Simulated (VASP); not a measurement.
AlOs, 2 atoms in the cell. It takes space group Cmmm (No. 65, orthorhombic). Conventional cell: a = 4.001 Å, b = 4.478 Å, c = 2.998 Å, α = 90.00°, β = 90.00°, γ = 90.00°. Al (site symmetry mmm) is surrounded by 8 Os at 2.50 to 2.69 Å. Around Os (site symmetry mmm) lie 8 Al at 2.50 to 2.69 Å. The cell comes from a database or a generator and needn't be the stable form of this composition. The cell isn't the ideal one: strain +0.1125 x Voigt [0, 0, 0, 1, 0, 0], atoms carried along.

```yaml
Program: VASP 6.6.1
Task: single point
Functional: PBE
Potentials_or_basis: VASP PAW PBE potentials, release 64 (Al, Os)
Cutoff: 520 eV
k_mesh: 16 × 16 × 16
Occupations: gaussian, width 0.15 eV
Spin: no spin polarisation
Dipole_correction: no
Further_INCAR_settings: ALGO = Fast; EDIFF = 1e-07; NBANDS = 12
```

Potentials or basis: VASP PAW PBE potentials, release 64 (Al, Os).

Launch:

```bash
$ cat potpaw_PBE.64/Al/POTCAR potpaw_PBE.64/Os/POTCAR > POTCAR
$ mpirun -np 1 vasp_std > vasp.out
```

Hardware: 1 thread of Intel(R) Xeon(R) 6975P-C (Granite Rapids) (shared host).

Question: Estimate the wall time of this run.

Answer: Run time: 55 s on 1 thread of Intel(R) Xeon(R) 6975P-C (Granite Rapids), with other jobs on the host, peak memory 0.33 GiB. Counts: scf iterations 15, k points 657.
